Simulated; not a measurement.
# BaAlSiH (P3m1): convergence with ecutfock ratio

Aim: find how far ecutfock ratio must go before the results for BaAlSiH settle, at HSE06. This setting moves, with any that are tied to it; all else stays.

All numbers are computed with an electronic-structure code; they aren't measurements. Logs are shortened: lines on timing, memory, paths and dates and some standing lists are left out, and cuts for length are marked.

## (1) The crystal as given

The structure is trigonal, space group P3m1 (No. 156). Conventional cell: a = 4.334 Å, b = 4.334 Å, c = 5.263 Å, α = 90.00°, β = 90.00°, γ = 120.00°. Ba (site symmetry 3m) is surrounded by 3 H at 2.60 Å. Around Si (site symmetry 3m) lie 3 Al at 2.54 Å. Al (site symmetry 3m) is surrounded by 1 H at 1.74 Å. H (site symmetry 3m) is surrounded by 1 Al at 1.74 Å.

The cell comes from a database or a generator and needn't be the stable form of this composition.

## (2) With ecutfock ratio 1

The input, input.yaml:

```yaml
crystal:
  lattice:
    - [4.3342275204, 0.0, 0.0]
    - [-2.1671137602, 3.7535511384, 0.0]
    - [0.0, 0.0, 5.262552]
  atoms:
    - { symbol: Ba, position: [0.0, 0.0, 0.000436] }
    - { symbol: Si, position: [0.3333333333, 0.6666666667, 0.542307] }
    - { symbol: Al, position: [0.6666666667, 0.3333333333, 0.465248] }
    - { symbol: H, position: [0.6666666667, 0.3333333333, 0.13491] }
hamiltonian:
  xc: hse06
  pseudopotentials: { kind: paw }
kpoints:
  mp_grid: { grid: [4, 4, 3] }
scf:
  occupations: { method: cold, width: 0.05 }
  exx: { ecutfock_ratio: 1 }
output:
  forces: true
  stress: true
  eigenvalues: true
```

Potentials or basis: built-in PAW.

The run is started by

```sh
> dft run input.yaml --threads 2 --pin off --max-ram 5632MiB --backend cpu --events-out ev --progress --plain --runs-dir out
```

Log:

```text
Warning: output.stress: scf.convergence.dr2_threshold = 1e-7 eV (the SCF's general default) is looser than the 4e-10 eV advised for a printed stress (1e-10 eV for each atom of the cell: 4). What an SCF threshold leaves in a stress goes as its square root, and in the free energy as the threshold itself, and one threshold admits the most on a small cell: of the crystals measured, under no hybrid functional and no lock of the moments, on runs that ended without the residual-converged pass, on stresses that held no estimate of that error, the worst erred by over 100 MPa in a component at 1e-7 eV an atom and by under 5 at 1e-10. Set scf.convergence.dr2_threshold to 4e-10 eV or tighter. The threshold is an SCF's pass mark: one that does not reach it within its budget of iterations ends unconverged, or closes short of it on a stop that the run arms, and scf.convergence.dr2_threshold's page says what that costs each kind of run
Warning: output.stress: scf.exx.energy_threshold = 1e-6 eV is looser than the 4e-8 eV advised for a stress under a hybrid functional (1e-8 eV for each atom of the cell: 4). Every SCF of the exchange loop can meet its threshold on dr2 while the loop round them stops early: no threshold on dr2 bounds what that leaves in the stress. Set scf.exx.energy_threshold to 4e-8 eV or tighter. The threshold is the loop's pass mark: a loop that does not reach it within its budget of cycles ends unconverged, and scf.exx.energy_threshold's page has the law
settings of this run that can trade accuracy for cost: scf.exx.ecutfock_ratio: 1 (norm-conserving) | under the files' recommended ratio and basis.ecutrho_ratio (paw). Do not mix this run's numbers with those of runs without the same settings; the input reference describes each key
Warning: RAYON_NUM_THREADS=2 ignored (pool sized by the plan → 2); use --threads N
Engine: dft, x86_64-unknown-linux-gnu
Pseudopotentials: kind: paw
Pseudopotential: Ba, paw, valence charge 10, recommended cutoff 420 eV (normal), Ba.paw
Pseudopotential: Si, paw, valence charge 4, recommended cutoff 420 eV (normal), Si.paw
Pseudopotential: Al, paw, valence charge 3, recommended cutoff 420 eV (normal), Al.paw
Pseudopotential: H, paw, valence charge 1, recommended cutoff 420 eV (normal), H.paw
Functional definition: HSE06
  parameter a = 0.25
  parameter omega = 0.11/bohr
  exchange = pbe_x - a*pbe_x_sr(omega) + a*exact_x_sr(omega)
  correlation = pbe_c
Crystal: 4 atoms, lattice volume = 85.615 Å³
Basis set: ecut = 420 eV, 1691 PW (Γ), exchange–correlation on 60×60×72 points (8 copies of the dense FFT grid, shifted against one another)
Bands: 13, of which v1, the nominal top of the filled ones, is band 9 counted from 1 (8 counted from 0)
Symmetry: 6 space group operations
Space group: P3m1 (ITA 156), of the structure as read, at distance tolerance 4.4e-5 Å
k-points: 9 of 48 (time reversal used)
[... 58 lines left out ...]
--- Per-component energies (eV) ---
  E_band       = -60.837484
  E_kinetic    = 244.497271
  E_local      = -321.637346  (includes V_loc(G=0)·N_el)
  E_nonlocal   = 93.036823
  E_hartree    = 103.968043
  E_xc         = -220.234532
  E_vxc        = -180.682927  (∫ρ·V_xc dr)
  E_exx        = -29.401801  (= α·E_x^exact, valence–valence)
  E_paw        = -6234.264571  (= ΣΔE_a)
  E_vpaw       = -45.182436  (= ΣTr[D̂ρ^β])
  E_aug_tail   = -0.001211  (compensation charges beyond the density's cutoff)
  E_ewald      = -782.065913
  E_core_change = -0.252192  (= ΣΔE_core)
  E_smearing   = 0.000000  (= −TS)
  E_closure    = 0.000000  (closes the sum)
  Σ components = -7146.355429   (vs F -7146.355429, Δ=0.00e0)
--- Forces (eV/Å), atoms counted from 1 ---
  atom   1  Ba     0.00000000    -0.00000000     0.06126202
  atom   2  Si     0.00000000    -0.00000000     0.02120838
  atom   3  Al    -0.00000000     0.00000000    -0.09543793
  atom   4  H      0.00000000    -0.00000000     0.01295394
  max |Σ_I F_I| component: 1.36e-5 eV/Å
--- Stress (GPa, compression-positive) ---
       -0.910784       0.000000       0.000000
        0.000000      -0.910784       0.000000
        0.000000       0.000000      -1.211230
  P = ⅓ Tr σ = -1.0109 GPa (-10.109 kbar)
--- Band table (eV; the first three rows and the last of 9) ---
  k-point 0: bands = ["-22.8302", "-7.1871", "-6.7861", "-6.7861", "-3.1921", "1.9234", "5.7288", "6.0800", "6.0800", "8.4531", "10.3409", "10.3409", "11.4512"]
  k-point 1: bands = ["-22.8278", "-7.4029", "-6.7804", "-6.7804", "-2.5138", "1.0827", "6.2658", "6.3058", "6.3058", "8.9046", "9.2382", "9.2382", "10.1675"]
  k-point 2: bands = ["-22.8032", "-7.2191", "-7.0944", "-6.8561", "-2.3938", "1.4539", "4.1458", "5.6500", "5.9257", "8.5339", "9.7939", "10.5238", "10.6021"]
  k-point 8: bands = ["-22.7739", "-7.3885", "-7.1152", "-7.0588", "-1.3172", "0.6527", "3.2026", "4.2117", "5.9061", "9.7688", "10.6007", "10.9897", "11.1968"]
settings of this run that can trade accuracy for cost: scf.exx.ecutfock_ratio: 1 (norm-conserving) | under the files' recommended ratio and basis.ecutrho_ratio (paw). Do not mix this run's numbers with those of runs without the same settings; the input reference describes each key
```

It took 8.5 s on 2 threads of Intel Xeon 6975P-C (Granite Rapids), shared host; peak memory 0.89 GiB.

Results:

```yaml
Free_energy: -7146.3554 eV
Pressure: -1.0 GPa
Largest_force: 0.095 eV/Å
Band_gap_on_the_k_mesh: 1.38 eV, indirect (least direct gap 1.64 eV)
```

## (3) With ecutfock ratio 2

Edit input.yaml of step 2 so:

```diff
@@ -17,3 +17,3 @@
   occupations: { method: cold, width: 0.05 }
-  exx: { ecutfock_ratio: 1 }
+  exx: { ecutfock_ratio: 2 }
 output:
```

Potentials or basis: built-in PAW.

The run is started by

```sh
> dft run input.yaml --threads 2 --pin off --max-ram 5632MiB --backend cpu --events-out ev --progress --plain --runs-dir out
```

Run time: 11 s. Hardware: 2 threads of Intel Xeon 6975P-C (Granite Rapids), shared host; peak memory 1 GiB.

What came out:

```yaml
Free_energy: -7146.3555 eV
Pressure: -1.0 GPa
Largest_force: 0.096 eV/Å
Band_gap_on_the_k_mesh: 1.38 eV, indirect (least direct gap 1.64 eV)
```

## (4) With ecutfock ratio 3

Edit input.yaml of step 3 so:

```diff
@@ -17,3 +17,3 @@
   occupations: { method: cold, width: 0.05 }
-  exx: { ecutfock_ratio: 2 }
+  exx: { ecutfock_ratio: 3 }
 output:
```

The run is started by

```sh
> dft run input.yaml --threads 2 --pin off --max-ram 5632MiB --backend cpu --events-out ev --progress --plain --runs-dir out
```

It took 13 s on 2 threads of Intel Xeon 6975P-C (Granite Rapids), shared host; peak memory 1.1 GiB.

Results (log left out):

```
Free energy            : -7146.3555 eV
Pressure               : -1.0 GPa
Largest force          : 0.096 eV/Å
Band gap on the k mesh : 1.38 eV, indirect (least direct gap 1.64 eV)
```

## (5) With ecutfock ratio 4

Edit input.yaml of step 4 so:

```diff
@@ -17,3 +17,3 @@
   occupations: { method: cold, width: 0.05 }
-  exx: { ecutfock_ratio: 3 }
+  exx: { ecutfock_ratio: 4 }
 output:
```

The run is started by

```sh
> dft run input.yaml --threads 2 --pin off --max-ram 5632MiB --backend cpu --events-out ev --progress --plain --runs-dir out
```

Run time: 12 s. Hardware: 2 threads of Intel Xeon 6975P-C (Granite Rapids), shared host; peak memory 1.1 GiB.

Results (log left out):

```
Free energy            : -7146.3555 eV
Pressure               : -1.0 GPa
Largest force          : 0.096 eV/Å
Band gap on the k mesh : 1.38 eV, indirect (least direct gap 1.64 eV)
```

## (6) The series at a glance

| ecutfock ratio | energy less the tightest run, at zero smearing (meV/atom) | SCF cycles | CPU time (s) | peak memory (GiB) |
| --- | --- | --- | --- | --- |
| 1 | 0.03 | 14 | 15 | 0.89 |
| 2 | 0.00 | 14 | 20 | 1 |
| 3 | 0.00 | 14 | 23 | 1.1 |
| 4 | 0.00 | 14 | 23 | 1.1 |

Against the tightest run, the energy stays within 1 meV/atom from 1 on. The tightest run that finished is the yardstick and may itself not be fully converged.

Caveats: odd divisions of the mesh miss points on the zone boundary, where band edges often lie, so the gap on the mesh can be too wide; spin-orbit coupling is left out, which moves the levels of the heavy elements; the PAW data sets come from PBE, with cores solved anew for the run's functional, which leaves a small shift of forces and pressure; the thresholds are loose for stress.
